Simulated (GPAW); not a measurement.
Crystal: Cs2InAgCl6.

```xyz
10
Lattice="0.0000 5.2345 5.2345 5.2345 0.0000 5.2345 5.2345 5.2345 0.0000" Properties=species:S:1:pos:R:3 pbc="T T T"
Cs    7.8517    7.8517    7.8517
Cs    2.6172    2.6172    2.6172
In    0.0000    0.0000    0.0000
Ag    5.2345    5.2345    5.2345
Cl    5.2345    5.2345    7.9586
Cl    5.2345    5.2345    2.5104
Cl    5.2345    7.9586    5.2345
Cl    7.9586    5.2345    5.2345
Cl    5.2345    2.5104    5.2345
Cl    2.5104    5.2345    5.2345
```

- Program: GPAW 26.7.0
- Task: relaxation of cell and atoms
- Functional: PBEsol
- Dispersion: D3(BJ)
- Potentials or basis: PAW data sets generated in the run's folder for this functional
- Cutoff: 600 eV
- Basis: pw
- k mesh: 4 × 4 × 4
- Occupations: fermi-dirac, width 0.05 eV
- Spin: no spin polarisation

At the start: pressure -1.6 GPa; volume 28.69 Å³/atom.

Task: How do energy, volume and symmetry change on relaxing?

Result: Over 7 steps the energy falls by 13.6 meV/atom and the volume is 26.91 Å³/atom (-6.2 %); space group Fm-3m (No. 225, to 0.05 Å).

The path:
| step | energy change (eV) | largest force (eV/Å) | pressure (GPa) | volume (Å³) |
| --- | --- | --- | --- | --- |
| 1 | 0.0000 | 0.3014 | -1.56 | 286.85 |
| 2 | -0.0104 | 0.2636 | -1.59 | 286.51 |
| 3 | -0.0710 | 0.1413 | -1.70 | 282.12 |
| 4 | -0.0764 | 0.1571 | -1.64 | 281.35 |
| 5 | -0.1242 | 0.1962 | -0.51 | 271.53 |
| 6 | -0.1343 | 0.0812 | -0.09 | 269.24 |
| 7 | -0.1361 | 0.0020 | 0.01 | 269.06 |

Final structure:
```cif
data_structure
_symmetry_space_group_name_H-M 'P 1'
_symmetry_Int_Tables_number 1
_cell_length_a 7.2464
_cell_length_b 7.2464
_cell_length_c 7.2464
_cell_angle_alpha 60.000
_cell_angle_beta 60.000
_cell_angle_gamma 60.000
_cell_volume 269.06
loop_
_atom_site_label
_atom_site_type_symbol
_atom_site_fract_x
_atom_site_fract_y
_atom_site_fract_z
_atom_site_occupancy
Cs1 Cs 0.75000 0.75000 0.75000 1
Cs2 Cs 0.25000 0.25000 0.25000 1
In1 In 0.00000 0.00000 0.00000 1
Ag1 Ag 0.50000 0.50000 0.50000 1
Cl1 Cl 0.75519 0.75519 0.24481 1
Cl2 Cl 0.24481 0.24481 0.75519 1
Cl3 Cl 0.75519 0.24481 0.75519 1
Cl4 Cl 0.24481 0.75519 0.75519 1
Cl5 Cl 0.24481 0.75519 0.24481 1
Cl6 Cl 0.75519 0.24481 0.24481 1
```

Caveat: the real-space grid changes only in steps as the cell moves.

Cost: the PBEsol+D3(BJ) cell relaxation behind this (10 atoms in its input) took 16 min of wall time on one thread of Arm Neoverse V1. The host was shared with other jobs.
